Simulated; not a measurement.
# Cu (Copper): a jump of Zn

How high is the barrier in Cu (Copper) when Zn trades places with a neighbouring Cu vacancy? Supercell of 27 sites; relaxed ends, then a climbing-image band.

Computed with an electronic-structure code (DFT PBE, scalar-relativistic, plane waves, PAW, unless a step's input says otherwise).

1 further run of the same task is left out (set aside as unsound or not needed).

### 1 The structure to begin with

It takes space group Fm-3m (No. 225, cubic). Conventional cell: a = 3.630 Å, b = 3.630 Å, c = 3.630 Å, α = 90.00°, β = 90.00°, γ = 90.00°. Cu (site symmetry m-3m) is surrounded by 12 Cu at 2.57 Å.

Coordinates:

```
CELL_PARAMETERS angstrom
0.00000 1.81487 1.81487
1.81487 0.00000 1.81487
1.81487 1.81487 0.00000
ATOMIC_POSITIONS crystal
Cu 0.00000 0.00000 0.00000
```

This cell was relaxed beforehand with the same method: volume 11.96 Å³/atom, gap on the mesh none (metal).

### 2 Relaxing the first end

The supercell's rows are 0 0 -3; 0 3 -3; 3 0 -3 in vectors of the relaxed cell. Atom 1 is the Zn that will move.

The input, input.yaml:

```yaml
crystal:
  lattice:
    - [-5.444622383, -5.444622383, 0.0]
    - [0.0, -5.444622383, 5.444622383]
    - [-5.444622383, 0.0, 5.444622383]
  atoms:
    - { symbol: Zn, position: [0.6666666667, 0.0, 0.0] }
    - { symbol: Cu, position: [0.0, 0.0, 0.0] }
    - { symbol: Cu, position: [0.6666666667, 0.3333333333, 0.0] }
    - { symbol: Cu, position: [0.3333333333, 0.3333333333, 0.0] }
    - { symbol: Cu, position: [0.0, 0.3333333333, 0.0] }
    - { symbol: Cu, position: [0.6666666667, 0.6666666667, 0.0] }
    - { symbol: Cu, position: [0.3333333333, 0.6666666667, 0.0] }
    - { symbol: Cu, position: [0.0, 0.6666666667, 0.0] }
    - { symbol: Cu, position: [0.6666666667, 0.0, 0.3333333333] }
    - { symbol: Cu, position: [0.3333333333, 0.0, 0.3333333333] }
    - { symbol: Cu, position: [0.0, 0.0, 0.3333333333] }
    - { symbol: Cu, position: [0.6666666667, 0.3333333333, 0.3333333333] }
    - { symbol: Cu, position: [0.3333333333, 0.3333333333, 0.3333333333] }
    - { symbol: Cu, position: [0.0, 0.3333333333, 0.3333333333] }
    - { symbol: Cu, position: [0.6666666667, 0.6666666667, 0.3333333333] }
    - { symbol: Cu, position: [0.3333333333, 0.6666666667, 0.3333333333] }
    - { symbol: Cu, position: [1.0, 0.6666666667, 0.3333333333] }
    - { symbol: Cu, position: [0.6666666667, 0.0, 0.6666666667] }
    - { symbol: Cu, position: [0.3333333333, 0.0, 0.6666666667] }
    - { symbol: Cu, position: [0.0, 0.0, 0.6666666667] }
    - { symbol: Cu, position: [0.6666666667, 0.3333333333, 0.6666666667] }
    - { symbol: Cu, position: [0.3333333333, 0.3333333333, 0.6666666667] }
    - { symbol: Cu, position: [1.0, 0.3333333333, 0.6666666667] }
    - { symbol: Cu, position: [0.6666666667, 0.6666666667, 0.6666666667] }
    - { symbol: Cu, position: [0.3333333333, 0.6666666667, 0.6666666667] }
    - { symbol: Cu, position: [0.0, 0.6666666667, 0.6666666667] }
basis:
  ecutwfc: 420
  xc_grid: 2
kpoints:
  mp_grid: { grid: [4, 4, 4], shift: [0.0, 0.0, 0.0] }
hamiltonian:
  xc: pbe
scf:
  occupations: { method: gaussian, width: 0.1 }
output:
  forces: true
  stress: false
  eigenvalues: true
  write_density: true
  write_potential: true
  elf: true
  volumetric_format: npy
relax:
  adjacent_minimum: "off"
  f_tol: 0.02
  max_steps: 60
```

Run with:

```bash
> dft run input.yaml --threads 4 --pin off --max-ram 10240MiB --backend cpu --events-out ev --progress --plain --runs-dir out
```

Output, shortened:

```text
Warning: RAYON_NUM_THREADS=4 ignored (pool sized by the plan → 4); use --threads N
[...]
Pseudopotentials: kind: paw
Pseudopotential: Zn, paw, valence charge 12, recommended cutoff 420 eV (normal), Zn.paw
Pseudopotential: Cu, paw, valence charge 19, recommended cutoff 420 eV (normal), Cu.paw
Functional definition: PBE
[...]
Crystal: 26 atoms, lattice volume = 322.800 Å³
Basis set: ecut = 420 eV, 6303 PW (Γ), exchange–correlation on 108×108×108 points (8 copies of the dense FFT grid, shifted against one another)
Bands: 293, of which v1, the nominal top of the filled ones, is band 244 counted from 1 (243 counted from 0)
Symmetry: 4 space group operations
Space group: Imm2 (ITA 44), of the structure as read, at distance tolerance 6.9e-5 Å
k-points: 18 of 64 (time reversal used)
[...]
SCF iter   1: F=—  HF=-168947.570317 eV  |F-HF|=—  |Δ(HF+E_count)|=         —  Δρ=1.52e-3  dr2=1.38e-2  ethr=1.77e-3  ⟨swp⟩=5.0  Hψ=17743  notcnv=0  defer=428
[...]
relax step   1: F+E_penalty+E_count = -168947.57042298 eV  Δ(F+E_penalty+E_count) = +0.000e0 eV  max|allowed force component| = 2.452e-1 eV/Å  Δτ_max = 0.0000 Å  (6 SCF iters, dr2 threshold 1.00e-5 eV, accepted)
[...]
relax step   3: F+E_penalty+E_count = -168947.61015241 eV  Δ(F+E_penalty+E_count) = -1.730e-2 eV  max|allowed force component| = 2.200e-2 eV/Å  Δτ_max = 0.0384 Å  (6 SCF iters, dr2 threshold 1.68e-6 eV, accepted)
[...]
relax step   4: F+E_penalty+E_count = -168947.61057341 eV  Δ(F+E_penalty+E_count) = -4.210e-4 eV  max|allowed force component| = 1.647e-3 eV/Å  Δτ_max = 0.0167 Å  (7 SCF iters, accepted)
SCF converged after 7 iterations
Free energy (F): -168947.610573 eV
[...]
E sigma→0 (E₀):  -168947.585062 eV
Entropy (-TS):   -0.051024 eV (-1.962 meV/atom)
Fermi energy:    15.555979 eV
[...]
--- Forces (eV/Å), atoms counted from 1 ---
  atom   1  Zn    -0.00164438    -0.00164438     0.00000000
  atom   2  Cu     0.00026825     0.00026825     0.00000000
  atom   3  Cu     0.00089944    -0.00109950     0.00093524
  atom   4  Cu     0.00030116     0.00156250    -0.00022058
  atom   5  Cu    -0.00091993     0.00011517    -0.00109152
  atom   6  Cu     0.00156250     0.00030116     0.00022058
  atom   7  Cu     0.00011517    -0.00091993     0.00109152
  atom   8  Cu    -0.00109950     0.00089944    -0.00093524
[...]
--- Band table (eV; the first three rows and the last of 18) ---
[...]
```

### 3 More of the same log: Zn on a Cu site beside a Cu vacancy, charge +0, atoms relaxed

The log, continued, shortened:

```text
[...]
--- Relaxed structure (4 steps of the walk, 4 accepted, 0 SCFs on fresh bases) ---
  F+E_penalty+E_count = -168947.61057341 eV   max|allowed force component| = 1.647e-3 eV/Å
  atoms:
    - { symbol: Zn, position: [0.6572540667341191, 4.595369223842254e-21, 4.595369223842254e-21] }
    - { symbol: Cu, position: [0.004807211703854261, 4.595369223842254e-21, 4.595369223842254e-21] }
    - { symbol: Cu, position: [0.6668639468341138, 0.3335909030208054, -3.619011452582477e-5] }
    - { symbol: Cu, position: [0.33089301825235684, 0.3335254234814855, 0.0008885390642189572] }
    - { symbol: Cu, position: [0.0037705294274535672, 0.3297509271626672, 0.00018085643180207334] }
    - { symbol: Cu, position: [0.6653069807980613, 0.6664745765185144, -0.0008885390642189295] }
    - { symbol: Cu, position: [0.33370231302192277, 0.6702490728373327, -0.00018085643180199007] }
[...]
    - { symbol: Cu, position: [0.3340688495684387, 0.6705246984887929, 0.3294753015112069] }
    - { symbol: Cu, position: [1.0008225350847493, 0.6674141181819309, 0.3325858818180691] }
    - { symbol: Cu, position: [0.6653069807980613, -0.0008885390642189295, 0.6664745765185144] }
    - { symbol: Cu, position: [0.33370231302192277, -0.00018085643180199007, 0.6702490728373327] }
    - { symbol: Cu, position: [0.0004186597403936232, 3.619011452588028e-5, 0.6664090969791945] }
    - { symbol: Cu, position: [0.6657610700863903, 0.33355661211506765, 0.6664433878849323] }
    - { symbol: Cu, position: [0.3340688495684387, 0.3294753015112069, 0.6705246984887929] }
    - { symbol: Cu, position: [1.0008225350847493, 0.3325858818180691, 0.6674141181819309] }
    - { symbol: Cu, position: [0.6664356292694393, 0.6666969579951203, 0.6666969579951203] }
    - { symbol: Cu, position: [0.33329376633992835, 0.6669617419817505, 0.6669617419817505] }
    - { symbol: Cu, position: [0.0010922895205160987, 0.6662144062103785, 0.6662144062103785] }
```

It took 4.1 min on 4 threads of Intel Xeon Platinum 8259CL at 2.50GHz (Skylake/Cascade Lake), shared host; peak memory 2.8 GiB.

The steps of the relaxation:

```tsv
step	energy from step 1 (eV/cell)	largest force component (eV/Å)
1	0.0000	0.2452
2	-0.0224	0.1638
3	-0.0397	0.0220
4	-0.0402	0.0016
```

Step 1 is the start.

Largest move: Zn1, 0.07 Å.

The maps below use the cell's axes, with the origin moved to put the defect at the centre.

Density in a lattice plane of the grid's cell (edges 7.70 and 7.70 Å, at 0.503 of the third edge), which holds Zn and Cu.

Ten even steps from ' ' (0.22 e/Å³) to '@' (49.87 e/Å³):
```
                                                
      ::--..          ::==..          ::--..    
      ::@@%%..        ::@@%%..        ::@@%%..  
        ::==..          ::==..          ::==..  
                                                
                                                
                                                
                                                
      --**--          ..--..          --**--    
      ..%%%%..        ..++++          ..##%%::  
        ..::..            ..            ..::..  
                                                
                                                
                                                
      ..::            ....            ....      
      --@@++          --@@++          --@@++    
        ++##::          ++##::          ++##::  
          ..              ..              ..    
                                                
                                                
```
Columns run along the first of these edges and rows up along the second, over one cell in 24 and 20 even steps from the bottom left corner. Atoms in the plane (fractional): Zn at (0.51, 0.51), Cu at (0.85, 0.51), Cu at (0.18, 0.51), Cu at (0.51, 0.85), Cu at (0.85, 0.85), Cu at (0.18, 0.85), Cu at (0.51, 0.18), Cu at (0.85, 0.18), Cu at (0.18, 0.18).

ELF in the same plane.

Ten even steps from '0' (0.00) to '9' (0.84):
```
222222232222222322222223
222564222225642222256422
222599422225994222259942
222257422222574222225742
123222222332222222322222
222222222333222222222222
222222333222222322222222
212332233210122322233222
222685223210001222258622
222499422220000222248942
122235322322000123223532
223222222332221223322222
222222222222222222222222
222222232222223332222223
222442222224422222244222
222698322226973222269732
222379422223794222237942
122223321222233212222332
223221212232212122322121
222122222211222222112222
```
Columns run along the first of these edges and rows up along the second, over one cell in 24 and 20 even steps from the bottom left corner. Atoms in the plane (fractional): Zn at (0.51, 0.51), Cu at (0.85, 0.51), Cu at (0.18, 0.51), Cu at (0.51, 0.85), Cu at (0.85, 0.85), Cu at (0.18, 0.85), Cu at (0.51, 0.18), Cu at (0.85, 0.18), Cu at (0.18, 0.18).

Both are smooth fields of the valence electrons: close to the nuclei they are not physical.

### 4 The cell after the jump, relaxed

Zn now sits on the site that was empty.

input.yaml, as its differences from that of step 2:

```diff
@@ -6,3 +6,3 @@
   atoms:
-    - { symbol: Zn, position: [0.6666666667, 0.0, 0.0] }
+    - { symbol: Zn, position: [0.3333333333, 0.0, 0.0] }
     - { symbol: Cu, position: [0.0, 0.0, 0.0] }
```

Run with:

```bash
> dft run input.yaml --threads 4 --pin off --max-ram 10240MiB --backend cpu --events-out ev --progress --plain --runs-dir out
```

Output, shortened:

```text
Warning: RAYON_NUM_THREADS=4 ignored (pool sized by the plan → 4); use --threads N
[...]
[... 4 set-up lines as earlier in the session ...]
[...]
Crystal: 26 atoms, lattice volume = 322.800 Å³
Basis set: ecut = 420 eV, 6303 PW (Γ), exchange–correlation on 108×108×108 points (8 copies of the dense FFT grid, shifted against one another)
Bands: 293, of which v1, the nominal top of the filled ones, is band 244 counted from 1 (243 counted from 0)
[... 2 set-up lines as earlier in the session ...]
k-points: 18 of 64 (time reversal used)
[...]
relax step   4: F+E_penalty+E_count = -168947.61057342 eV  Δ(F+E_penalty+E_count) = -4.211e-4 eV  max|allowed force component| = 1.646e-3 eV/Å  Δτ_max = 0.0167 Å  (7 SCF iters, accepted)
SCF converged after 7 iterations
Free energy (F): -168947.610573 eV
[...]
E sigma→0 (E₀):  -168947.585062 eV
Entropy (-TS):   -0.051024 eV (-1.962 meV/atom)
Fermi energy:    15.555979 eV
[...]
--- Forces (eV/Å), atoms counted from 1 ---
  atom   1  Zn     0.00164357     0.00164357     0.00000000
  atom   2  Cu    -0.00026977    -0.00026977     0.00000000
  atom   3  Cu    -0.00011521     0.00091863    -0.00109042
  atom   4  Cu    -0.00156077    -0.00030112    -0.00022224
  atom   5  Cu     0.00109944    -0.00089915     0.00093640
  atom   6  Cu    -0.00030112    -0.00156077     0.00022224
  atom   7  Cu    -0.00089915     0.00109944    -0.00093640
  atom   8  Cu     0.00091863    -0.00011521     0.00109042
[...]
--- Band table (eV; the first three rows and the last of 18) ---
[...]
```

### 5 More of the same log: Zn after trading places with the vacancy, charge +0, atoms relaxed

The log, continued, shortened:

```text
[...]
--- Relaxed structure (4 steps of the walk, 4 accepted, 0 SCFs on fresh bases) ---
  F+E_penalty+E_count = -168947.61057342 eV   max|allowed force component| = 1.646e-3 eV/Å
  atoms:
    - { symbol: Zn, position: [0.3427460122358699, 1.8381476895369017e-20, 1.8381476895369017e-20] }
    - { symbol: Cu, position: [-0.004807280857739121, 1.8381476895369017e-20, 1.8381476895369017e-20] }
    - { symbol: Cu, position: [0.6662976592430034, 0.3297508884195376, 0.00018086895513624857] }
    - { symbol: Cu, position: [0.3346929383985017, 0.3335254832454363, 0.0008886592305141494] }
    - { symbol: Cu, position: [-0.00041860584204905793, 0.33359085590784865, -3.620384257391196e-5] }
    - { symbol: Cu, position: [0.6691070808744521, 0.6664745167545636, -0.0008886592305140661] }
    - { symbol: Cu, position: [0.33313604622322573, 0.6664091440921511, 3.620384257391196e-5] }
[...]
    - { symbol: Cu, position: [0.3342389886165717, 0.6664434273481123, 0.3335565726518875] }
    - { symbol: Cu, position: [0.9991774604668933, 0.6674141437915899, 0.33258585620841] }
    - { symbol: Cu, position: [0.6691070808744521, -0.0008886592305140661, 0.6664745167545636] }
    - { symbol: Cu, position: [0.33313604622322573, 3.620384257391196e-5, 0.6664091440921511] }
    - { symbol: Cu, position: [-0.003770583382322612, -0.00018086895513613754, 0.6702491115804623] }
    - { symbol: Cu, position: [0.6659310833478262, 0.3294751993761395, 0.6705248006238604] }
    - { symbol: Cu, position: [0.3342389886165717, 0.3335565726518875, 0.6664434273481123] }
    - { symbol: Cu, position: [0.9991774604668933, 0.33258585620841, 0.6674141437915899] }
    - { symbol: Cu, position: [0.6664789332802387, 0.6662143341577317, 0.6662143341577317] }
    - { symbol: Cu, position: [0.33278274476756464, 0.666961760708196, 0.666961760708196] }
    - { symbol: Cu, position: [0.00017057576027157406, 0.6666968843408292, 0.6666968843408292] }
```

Wall time 4 min (4 threads of Intel Xeon Platinum 8259CL at 2.50GHz (Skylake/Cascade Lake), shared host); peak memory 2.8 GiB.

The steps of the relaxation:

```tsv
step	energy from step 1 (eV/cell)	largest force component (eV/Å)
1	0.0000	0.2452
2	-0.0224	0.1638
3	-0.0397	0.0220
4	-0.0402	0.0016
```

Step 1 is the start.

The atom that moved most is Zn1, by 0.07 Å.

The maps below use the cell's axes, with the origin moved to put the defect at the centre.

Density in a lattice plane of the grid's cell (edges 7.70 and 7.70 Å, at 0.487 of the third edge), which holds Zn and Cu.

Ten even steps from '0' (0.21 e/Å³) to '9' (57.10 e/Å³):
```
000000000000000000000000
000231000002310000023100
000297100002971000029710
000024100000241000002410
000000000000000000000000
000000000000000000000000
000000000000000000000000
000000000000000000000000
000362000001310000036200
000187100000440000017710
000012100000010000001210
000000000000000000000000
000000000000000000000000
000000000000000000000000
000110000001100000011000
000384000003840000038400
000057100000571000005710
000001000000010000000100
000000000000000000000000
000000000000000000000000
```
Columns run along the first of these edges and rows up along the second, over one cell in 24 and 20 even steps from the bottom left corner. Atoms in the plane (fractional): Zn at (0.51, 0.51), Cu at (0.85, 0.51), Cu at (0.18, 0.51), Cu at (0.51, 0.85), Cu at (0.85, 0.85), Cu at (0.18, 0.85), Cu at (0.51, 0.18), Cu at (0.85, 0.18), Cu at (0.18, 0.18).

ELF in the same plane.

Values, 12 rows by 12 columns:
```
0.22 0.23 0.37 0.17 0.22 0.22 0.37 0.17 0.22 0.23 0.37 0.17
0.20 0.19 0.81 0.37 0.20 0.19 0.80 0.38 0.20 0.19 0.81 0.37
0.17 0.24 0.19 0.23 0.18 0.27 0.19 0.23 0.17 0.26 0.19 0.23
0.23 0.17 0.20 0.22 0.26 0.21 0.23 0.24 0.24 0.17 0.20 0.22
0.22 0.23 0.37 0.17 0.25 0.13 0.03 0.20 0.24 0.23 0.38 0.17
0.19 0.19 0.82 0.36 0.20 0.18 0.00 0.03 0.23 0.19 0.80 0.37
0.17 0.24 0.19 0.23 0.17 0.27 0.18 0.13 0.21 0.27 0.19 0.22
0.23 0.17 0.20 0.22 0.23 0.17 0.20 0.25 0.26 0.18 0.20 0.22
0.22 0.22 0.37 0.17 0.22 0.23 0.36 0.17 0.22 0.23 0.37 0.17
0.20 0.19 0.81 0.37 0.20 0.19 0.82 0.37 0.20 0.19 0.81 0.37
0.17 0.24 0.19 0.22 0.17 0.24 0.19 0.23 0.17 0.24 0.19 0.23
0.23 0.17 0.20 0.22 0.23 0.17 0.19 0.22 0.23 0.17 0.20 0.22
```
Columns run along the first of these edges and rows up along the second, over one cell in 12 and 12 even steps from the bottom left corner. Atoms in the plane (fractional): Zn at (0.51, 0.51), Cu at (0.85, 0.51), Cu at (0.18, 0.51), Cu at (0.51, 0.85), Cu at (0.85, 0.85), Cu at (0.18, 0.85), Cu at (0.51, 0.18), Cu at (0.85, 0.18), Cu at (0.18, 0.18).

Both are smooth fields of the valence electrons: close to the nuclei they are not physical.

(Continued in part 2 of 2.)
